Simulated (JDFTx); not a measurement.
The system is Li2S.

```
CELL_PARAMETERS angstrom
0.00000 2.84450 2.84450
2.84450 0.00000 2.84450
2.84450 2.84450 0.00000
ATOMIC_POSITIONS crystal
S 0.00000 0.00000 0.00000
Li 0.75000 0.75000 0.75000
Li 0.25000 0.25000 0.25000
```

- Program: JDFTx 1.7.0 (patched build)
- Task: relaxation of cell and atoms
- Functional: LDA
- Potentials or basis: PseudoDojo-SR-LDA-0.4.1-standard with smoothed tails
- Cutoff: 1007 eV
- Density cutoff: 8055 eV
- k mesh: 8 × 8 × 8
- Occupations: fermi-dirac, width 0.05 eV
- Spin: no spin polarisation

At the start: pressure -2.7 GPa; volume 15.34 Å³/atom.

Question: How do energy, volume and symmetry change on relaxing?

Answer: Over 6 steps the energy falls by 8.4 meV/atom and the volume is 14.38 Å³/atom (-6.3 %); space group Fm-3m (No. 225, to 0.05 Å).

Step by step:
```tsv
step	energy change (eV)	largest force (eV/Å)	pressure (GPa)	volume (Å³)
1	0.0000	0.0000	-2.65	46.03
2	-0.0088	0.0000	-2.18	45.44
3	-0.0252	0.0000	0.11	43.03
4	-0.0252	0.0000	0.00	43.14
5	-0.0252	0.0000	0.00	43.14
6	-0.0252	0.0000	0.00	43.14
```

Final structure:
```cif
data_structure
_symmetry_space_group_name_H-M 'P 1'
_symmetry_Int_Tables_number 1
_cell_length_a 3.9366
_cell_length_b 3.9366
_cell_length_c 3.9366
_cell_angle_alpha 60.000
_cell_angle_beta 60.000
_cell_angle_gamma 60.000
_cell_volume 43.14
loop_
_atom_site_label
_atom_site_type_symbol
_atom_site_fract_x
_atom_site_fract_y
_atom_site_fract_z
_atom_site_occupancy
S1 S 0.00000 0.00000 0.00000 1
Li1 Li 0.75000 0.75000 0.75000 1
Li2 Li 0.25000 0.25000 0.25000 1
```

Caveat: the plane waves are those of the starting cell, so after so large a change of volume the result is rough.

Timing: the LDA cell relaxation behind this (3 atoms in its input) needed 2.4 min on one thread of Intel Xeon Platinum 8559C (Emerald Rapids). Command: `jdftx -c 1 -i Li2S.in -o Li2S.out`. The host was shared with other jobs, which can slow a run.
